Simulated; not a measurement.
**ZrSeS: course of a relaxation**

All numbers below come from DFT PBEsol, scalar-relativistic, plane waves, PAW. (420 eV cutoff, 6×6×6 k-mesh, Gaussian smearing of 0.10 eV, no spin polarisation)

What was changed: 3 of 6 S sites taken by Se, cell and atoms relaxed.

Command:

```bash
dft run input.yaml --threads 2 --pin off --max-ram 5120MiB --backend cpu --events-out ev --progress --plain --runs-dir out
```

Input:

```yaml
crystal:
  lattice:
    - [0.0, 0.0, -6.0140815198]
    - [-5.5174985766, -3.1855292885, 0.0]
    - [0.0, 6.371058577, 0.0]
  atoms:
    - { symbol: Zr, position: [1.0, 0.3333333333, 0.6666666667] }
    - { symbol: Zr, position: [1.0, 0.6666666667, 0.3333333333] }
    - { symbol: Zr, position: [1.0, 0.0, 0.0] }
    - { symbol: S, position: [0.2526752954, 0.3333333333, 0.3333333333] }
    - { symbol: Se, position: [0.2526752954, 0.6666666667, 0.0] }
    - { symbol: S, position: [0.2526752954, 0.0, 0.6666666667] }
    - { symbol: Se, position: [0.7473247046, 0.6666666667, 0.6666666667] }
    - { symbol: S, position: [0.7473247046, 1.0, 0.3333333333] }
    - { symbol: Se, position: [0.7473247046, 0.3333333333, 0.0] }
basis:
  ecutwfc: 420
kpoints:
  mp_grid: { grid: [6, 6, 6] }
hamiltonian:
  xc: pbesol
scf:
  occupations: { method: gaussian, width: 0.1 }
output:
  forces: true
  stress: true
  eigenvalues: true
  write_density: true
  write_potential: true
  elf: true
  volumetric_format: npy
relax:
  adjacent_minimum: "off"
  f_tol: 0.015
  max_steps: 60
  cell: { stress_tol: 0.15 }
```

F is the free energy. Steps run on the plane waves of an earlier cell, but the last one, and at times one on the way, on a freshly chosen basis, so a repeated geometry can differ a little in energy.

Steps:

| step | F − F(1) (eV) | largest force component (eV/Å) | V (Å³/atom) | P (GPa) |
| --- | --- | --- | --- | --- |
| 1 | 0.0000 | 1.082 | 23.490 | 0.29 |
| 2 | -0.1633 | 0.709 | 23.522 | -0.33 |
| 3 | -0.2719 | 0.116 | 23.720 | -0.29 |
| 4 | -0.2779 | 0.038 | 23.575 | 0.09 |
| 5 | -0.2785 | 0.005 | 23.668 | 0.02 |
| 6 | -0.2786 | 0.005 | 23.668 | 0.02 |

Relaxed structure:

```
CELL_PARAMETERS angstrom
0.02017 -0.01165 -6.06233
-5.51633 -3.18640 0.01234
0.00134 6.37048 0.01234
ATOMIC_POSITIONS crystal
Zr 0.00419 0.32693 0.66026
Zr 0.00455 0.66993 0.33677
Zr 0.00455 0.00343 0.00326
S 0.23842 0.33769 0.33507
Se 0.26831 0.66584 0.99918
S 0.23842 0.00174 0.67102
Se 0.73695 0.66493 0.66711
S 0.76764 0.99572 0.32905
Se 0.73695 0.33378 0.99827
```

It takes space group Cm (No. 8, monoclinic). The conventional cell has a = 6.368 Å, b = 11.035 Å, c = 6.062 Å, α = 90.00°, β = 90.44°, γ = 90.00°. Zr (site symmetry m) is surrounded by 3 S at 2.54 Å and 3 Se at 2.68 Å. Zr (site symmetry 1) is surrounded by 3 S at 2.54 to 2.55 Å and 3 Se at 2.67 to 2.68 Å. S (site symmetry 1) is surrounded by 3 Zr at 2.54 to 2.55 Å. Around Se (site symmetry m) lie 3 Zr at 2.67 to 2.68 Å. Se (site symmetry 1) has 3 Zr at 2.67 to 2.68 Å as nearest neighbours. S (site symmetry m) is surrounded by 3 Zr at 2.54 to 2.55 Å.

The run converged. Time: 3.2 min on 2 threads of Oxide Virtual Turin-like Processor (Zen 5), on a shared host, peak memory 1 GiB.